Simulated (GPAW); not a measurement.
# In2Te3 (Imm2) in GPAW: band structure with PBEsol

Aim: the band structure of In2Te3 with PBEsol.

Program: GPAW 26.7.0. These are calculated values, not measurements. Logs are shortened: lines on timing, memory, paths and dates and some standing lists are left out, and cuts for length are marked. The log counts tension as positive stress, the text compression.

## (1) Starting point

The structure is orthorhombic, space group Imm2 (No. 44). The conventional cell has a = 4.474 Å, b = 13.414 Å, c = 6.449 Å, α = 90.00°, β = 90.00°, γ = 90.00°. Around Te (site symmetry m) lie 3 In at 2.86 to 2.89 Å. Te (site symmetry mm2) is surrounded by 2 In at 2.76 Å. Around In (site symmetry m) lie 4 Te at 2.76 to 2.89 Å.

The cell is a database's computed one.

## (2) Band structure, PBEsol

Contents of run.py:

```python
from ase import Atoms
from ase.dft.bandgap import bandgap
from ase.io import write
from ase.units import GPa
from gpaw import GPAW, PW, setup_paths

setup_paths.insert(0, '.')

atoms = Atoms(['Te', 'Te', 'Te', 'In', 'In'],
              cell=[[-2.2370915, 6.706784095, 3.2243583125],
                    [2.2370915, -6.706784095, 3.2243583125],
                    [2.2370915, 6.706784095, -3.2243583125]],
              scaled_positions=[[0.370984, 0.0234335, 0.3475505],
                                [0.9731835, 0.9731835, 0.0],
                                [0.675883, 0.0234335, 0.6524495],
                                [0.078747, 0.240054, 0.838693],
                                [0.401361, 0.240054, 0.161307]],
              pbc=True)

calc = GPAW(mode=PW(600),
            xc='PBEsol',
            kpts={'size': (5, 5, 5), 'gamma': True},
            occupations={'name': 'fermi-dirac', 'width': 0.05},
            nbands=37,
            convergence={'density': 1e-05, 'energy': 1e-05},
            maxiter=150,
            txt='gpaw.txt')
atoms.calc = calc
energy = atoms.get_potential_energy()
forces = atoms.get_forces()
stress = atoms.get_stress()
calc.write('gs.gpw')
write('result.traj', atoms)
print(f'Energy: {energy:.6f} eV')
print('Forces (eV/A):')
print(forces.round(4))
print('Stress (GPa):', (stress / GPa).round(3))
print('Fermi level:', round(calc.get_fermi_level(), 4), 'eV')
print(f'Gap: {bandgap(calc)[0]:.4f} eV, direct: {bandgap(calc, direct=True)[0]:.4f} eV')

path = atoms.cell.bandpath('GXLTWRX1ZGYSW,L1Y,Y1Z', npoints=80, eps=1e-4)
bs_calc = calc.fixed_density(kpts=path, symmetry='off', nbands=67,
                             convergence={'bands': 'CBM+6.0', 'eigenstates': 1e-6}, txt='bands.txt')
bs = bs_calc.band_structure()
bs.write('bs.json')
print(f'Gap on the path: {bandgap(bs_calc)[0]:.4f} eV')
```

Potentials or basis: PAW data sets generated in the run's folder for this functional, pw.

Command:

```
gpaw-setup -f PBEsol In Te
OMP_NUM_THREADS=1 python run.py
```

gpaw.txt:

```text
__  _  _
 | _ |_)|_||  |
 |__||  | ||/\| - 26.7.0

Input parameters:
  mode=PW(ecut=600.0),
  convergence={'density': 1e-05, 'energy': 1e-05},
  kpts=MonkhorstPack(size=(5, 5, 5), gamma=True),
  maxiter=150,
  nbands=37,
  occupations=Occupations(name='fermi-dirac', width=0.05),
  xc=XC(name='PBEsol')

Diagonalizing LCAO Hamiltonian
Converting LCAO to pw mode

       Te

             Te

        InTe

               In

Atoms  # Å, Bohr magnetons
|   | symbol |         x |        y |         z |    initial magnetic moments |
|---|--------|-----------|----------|-----------|-----------------------------|
| 0 |     Te |  0.000000 | 4.661892 |  0.151116 | ( 0.0000,  0.0000,  0.0000) |
| 1 |     Te |  0.000000 | 0.000000 |  6.275785 | ( 0.0000,  0.0000,  0.0000) |
| 2 |     Te |  0.000000 | 8.751676 |  0.151116 | ( 0.0000,  0.0000,  0.0000) |
| 3 |     In |  2.237092 | 4.543082 | -1.676318 | ( 0.0000,  0.0000,  0.0000) |
| 4 |     In | -0.000000 | 2.163702 |  1.548040 | ( 0.0000,  0.0000,  0.0000) |

Unit cell  # Å
| periodic |         x |         y |         z |  lengths |     angles |
|----------|-----------|-----------|-----------|----------|------------|
|      yes | -2.237092 |  6.706784 |  3.224358 | 7.770587 | 146.536383 |
|      yes |  2.237092 | -6.706784 |  3.224358 | 7.770587 |  60.667365 |
|      yes |  2.237092 |  6.706784 | -3.224358 | 7.770587 | 130.968420 |

Number of symmetries: 4
Symmetry operations  # r_c * U_cc + t_c -> r_c
|   | kind |            matrix            |
|---|------|------------------------------|
| 0 |  σ   |  1, 1, 1,  0, 0,-1,  0,-1, 0 |
| 1 |  E   |  1, 0, 0,  0, 1, 0,  0, 0, 1 |
| 2 |  C2  |  0, 1, 0,  1, 0, 0, -1,-1,-1 |
| 3 |  σ   |  0, 0,-1,  1, 1, 1, -1, 0, 0 |

BZ-sampling:
  Number of BZ points: 125
  Number of IBZ points: 27

  Monkhorst-Pack size: [5, 5, 5]
  Monkhorst-Pack shift: [0, 0, 0]

K-points  # in reciprocal-cell coordinates
|     |                                coordinates |     weight |
|-----|--------------------------------------------|------------|
|   0 | (  0.00000000,   0.00000000,   0.00000000) | 0.00800000 |
|   1 | (  0.20000000,  -0.20000000,  -0.20000000) | 0.01600000 |
|   2 | (  0.20000000,  -0.20000000,   0.00000000) | 0.03200000 |
|   3 | (  0.20000000,  -0.20000000,   0.20000000) | 0.01600000 |
|   4 | (  0.20000000,   0.00000000,  -0.20000000) | 0.03200000 |
|   5 | (  0.20000000,   0.00000000,   0.00000000) | 0.03200000 |
|   6 | (  0.20000000,   0.20000000,  -0.20000000) | 0.01600000 |
|   7 | (  0.40000000,  -0.40000000,  -0.40000000) | 0.01600000 |
|   8 | (  0.40000000,  -0.40000000,  -0.20000000) | 0.03200000 |
|   9 | (  0.40000000,  -0.40000000,   0.00000000) | 0.03200000 |
| ... |                                            |            |
|  26 | (  0.40000000,   0.40000000,   0.40000000) | 0.06400000 |

Plane wave coefficients: 6477
Cutoff: 600.0 eV

Spin-components: 1 (collinear spins)
Bands:           37
Projectors:      27
Spin-degeneracy: 2
Datatype:        complex128

Parallelization:
  kpt:    1
  domain: 1
  band:   1

Density:
  Valence electrons: 44.0
  Components: 1
  Grid points: [45 45 45]
  Charge: 0.0  # |e|

Potential:
  Grid points: [45 45 45]

species:
  Te:
    name:    Tellurium
    Z:       52.0
    valence: 6
    core:    46
    charge:  0.0  # [|e|]
    compensation charges:
      type: gauss
      rc: 0.36  # [Å]
      lmax: 2
    cutoffs:
      filter: 2.09  # [Å]
      core: 3.17  # [Å]
    projectors
    | kind |    occ | energy [eV] | rcut [Å] |
    |------|--------|-------------|----------|
    |   5s |  2.000 |     -15.132 |    1.180 |
    |   5p |  4.000 |      -5.970 |    1.196 |
    |    s |        |      12.080 |    1.180 |
    |    p |        |      21.241 |    1.196 |
    |    d |        |       0.000 |    1.238 |

    Using partial waves for Te as LCAO basis

  In:
    name:    Indium
    Z:       49.0
    valence: 13
    core:    36
    charge:  0.0  # [|e|]
    compensation charges:
      type: gauss
      rc: 0.36  # [Å]
      lmax: 2
    cutoffs:
      filter: 2.09  # [Å]
      core: 2.48  # [Å]
    projectors
    | kind |    occ | energy [eV] | rcut [Å] |
    |------|--------|-------------|----------|
    |   5s |  2.000 |      -8.248 |    1.185 |
    |   5p |  1.000 |      -2.521 |    1.244 |
    |   4d | 10.000 |     -18.596 |    1.148 |
    |    s |        |      18.964 |    1.185 |
    |    p |        |      24.691 |    1.244 |
    |    d |        |       8.615 |    1.148 |

    Using partial waves for In as LCAO basis

Reference energy: -873940.944180  # eV

eigensolver:
[... 26 lines left out ...]
convergence criteria:
- Maximum integral of absolute [dens]ity change: 1e-05 electrons / valence electron
- Maximum [total energy] change in last 3 cyles: 1e-05 eV / valence electron
- Maximum integral of absolute [eigenst]ate change: 4e-08 eV^2 / valence electron
maximum number of iterations: 150

SCF iterations
|iter     | |      energy | eigst |  dens |
|---------|-|-------------|-------|-------|
|iter:   1| |  -18.652706 | +0.10 |       |
|iter:   2| |  -18.631699 | -1.83 | -1.25 |
|iter:   3| |  -18.353544 | -2.08 | -1.28 |
|iter:   4| |  -18.328817 | -3.19 | -1.73 |
|iter:   5| |  -18.328904 | -4.28 | -2.38 |
|iter:   6| |  -18.328962c| -4.91 | -2.84 |
|iter:   7| |  -18.328946c| -5.83 | -3.25 |
|iter:   8| |  -18.328953c| -6.69 | -3.70 |
|iter:   9| |  -18.328953c| -7.65c| -4.31 |
|iter:  10| |  -18.328953c| -7.80c| -4.88 |
|iter:  11| |  -18.328953c| -8.34c| -5.40c|

Converged in 11 steps
Energy contributions relative to reference atoms: (reference = -873940.944180)

Energy contributions:
  Kinetic:          36.986379
  Coulomb:         -37.504727
  Zero:              0.731204
  External:          0.000000
  Xc:              -18.540560
  Entropy:          -0.002500
  Spinorbit:         0.000000
  ----------------------------
  Free energy:     -18.330204
  Extrapolated:    -18.328953

dipole moment: (-25.047719, 17.738374, 2.485698)  # |e|*Ang

Fermi level: 3.787
Eigenvalues  # (at kpt = [0.000, 0.000, 0.000])
| band index |      eig [eV] | occ [0-2] |
|------------|---------------|-----------|
|          0 |       -11.117 |     2.000 |
|        ... |               |           |
|         15 |        -0.019 |     2.000 |
|         16 |         0.442 |     2.000 |
|         17 |         1.434 |     2.000 |
|         18 |         1.970 |     2.000 |
|         19 |         2.956 |     2.000 |
|         20 |         2.956 |     2.000 |
[... 8 lines left out ...]
|         29 |         8.650 |     0.000 |
|         30 |         9.542 |     0.000 |
|        ... |               |           |
|         36 |        11.760 |     0.000 |

No gap
No difference between direct/indirect transitions

Forces  # eV/Ang
|       x |        y |        z |
|---------|----------|----------|
| 0.00000 | -0.09324 | -0.06224 |  # Te   0
| 0.00000 |  0.00000 |  0.14934 |  # Te   1
| 0.00000 |  0.09324 | -0.06224 |  # Te   2
| 0.00000 |  0.03098 | -0.01251 |  # In   3
| 0.00000 | -0.03098 | -0.01251 |  # In   4

Stress tensor  # eV/Ang^3
|        x |         y |         z |
|----------|-----------|-----------|
| 0.012248 |  0.000000 |  0.000000 |
| 0.000000 |  0.013210 | -0.000000 |
| 0.000000 | -0.000000 |  0.013245 |

# Writing to gs.gpw (mode='')
```

stdout:

```text
<dir> UserWarning: The angles between your unit-cell vectors are 146.5, 60.7 and 131.0 degrees.  Results may be wrong!  Please Niggli-reduce your unit-cell so that the angles are closer to 90 degrees:

  from ase.build import niggli_reduce
  niggli_reduce(atoms)

  warnings.warn(
Energy: -18.328953 eV
Forces (eV/A):
[[ 0.     -0.0932 -0.0622]
 [ 0.      0.      0.1493]
 [ 0.      0.0932 -0.0622]
 [ 0.      0.031  -0.0125]
 [ 0.     -0.031  -0.0125]]
Stress (GPa): [ 1.962  2.117  2.122 -0.     0.     0.   ]
Fermi level: 3.7871 eV
Gap: 0.0000 eV, direct: 0.0000 eV
Gap on the path: 0.0000 eV
```

bands.txt:

```text
Diagonalizing LCAO Hamiltonian
Converting LCAO to pw mode
convergence criteria:
- Maximum integral of absolute [eigenst]ate change: 1e-06 eV^2 / valence electron
maximum number of iterations: 150

SCF iterations
|iter     | |      energy | eigst |  dens |
|---------|-|-------------|-------|-------|
|iter:   1| |             | +1.17 |       |
[... 87 lines left out ...]
         [ 0.33000122,  0.28556421, -0.33000122],
         [ 0.30778272,  0.30778272, -0.30778272],
         [ 0.69221728, -0.30778272,  0.30778272],
         [ 0.65377383, -0.34622617,  0.34622617],
         [ 0.61533037, -0.38466963,  0.38466963],
         [ 0.57688691, -0.42311309,  0.42311309],
         [ 0.53844346, -0.46155654,  0.46155654],
         [ 0.5       , -0.5       ,  0.5       ]])),
  maxiter=150,
  nbands=67,
  occupations=Occupations(name='fermi-dirac', width=0.05),
  symmetry=Symmetry(point_group=False, time_reversal=False),
  xc=XC(name='PBEsol')
```

Wall time 16 min (1 thread of Arm Neoverse V1, shared host); peak memory 1.1 GiB.

Results:

* Free energy: -18.3302 eV
* Pressure: -2.1 GPa
* Largest force: 0.149 eV/Å
* Band gap along the path: none (metal or under the smearing width)

Forces in eV/Å, atoms in the order of the input:
```
Te   0.000 -0.093 -0.062
Te   0.000  0.000  0.149
Te   0.000  0.093 -0.062
In   0.000  0.031 -0.013
In   0.000 -0.031 -0.013
```

Levels at the corners of the path, in eV from the Fermi level:
| point | band 18 | band 19 | band 20 | band 21 | band 22 | band 23 | band 24 | band 25 | band 26 | band 27 |
| --- | --- | --- | --- | --- | --- | --- | --- | --- | --- | --- |
| Γ | -2.35 | -1.82 | -0.83 | -0.83 | -0.15 | -0.04 | 1.55 | 2.65 | 3.33 | 3.35 |
| X | -2.64 | -2.62 | -2.32 | -1.62 | -1.59 | 0.77 | 1.19 | 1.85 | 2.04 | 3.27 |
| L | -2.92 | -2.73 | -1.88 | -1.48 | -1.16 | 0.79 | 1.68 | 2.87 | 3.18 | 3.53 |
| T | -3.12 | -2.75 | -1.75 | -1.42 | -0.93 | 0.48 | 1.79 | 2.99 | 3.48 | 3.71 |
| W | -3.08 | -2.42 | -2.27 | -1.54 | -0.96 | 1.02 | 1.54 | 3.16 | 3.29 | 3.74 |
| R | -2.80 | -2.43 | -2.30 | -1.86 | -1.66 | 0.74 | 1.49 | 1.78 | 2.70 | 3.75 |
| X1 | -2.64 | -2.62 | -2.32 | -1.62 | -1.59 | 0.77 | 1.19 | 1.85 | 2.04 | 3.27 |
| Z | -2.60 | -2.08 | -1.85 | -1.50 | -0.08 | 0.71 | 1.10 | 1.41 | 3.25 | 3.40 |
| Γ | -2.35 | -1.82 | -0.83 | -0.83 | -0.15 | -0.04 | 1.55 | 2.65 | 3.33 | 3.35 |
| Y | -2.27 | -1.78 | -1.56 | -1.50 | -0.32 | 0.31 | 0.80 | 1.90 | 3.43 | 3.59 |
| S | -2.10 | -1.94 | -1.87 | -1.59 | -0.40 | 0.35 | 1.35 | 2.48 | 3.24 | 3.59 |
| W | -3.08 | -2.42 | -2.27 | -1.54 | -0.96 | 1.02 | 1.54 | 3.16 | 3.29 | 3.74 |
| L1 | -2.92 | -2.73 | -1.88 | -1.48 | -1.16 | 0.79 | 1.68 | 2.87 | 3.18 | 3.53 |
| Y | -2.27 | -1.78 | -1.56 | -1.50 | -0.32 | 0.31 | 0.80 | 1.90 | 3.43 | 3.59 |
| Y1 | -2.27 | -1.78 | -1.56 | -1.50 | -0.32 | 0.31 | 0.80 | 1.90 | 3.43 | 3.59 |
| Z | -2.60 | -2.08 | -1.85 | -1.50 | -0.08 | 0.71 | 1.10 | 1.41 | 3.25 | 3.40 |

Caveat: spin-orbit coupling is left out, which moves the levels of the heavy elements; the program warned that so skewed a cell can give wrong results.
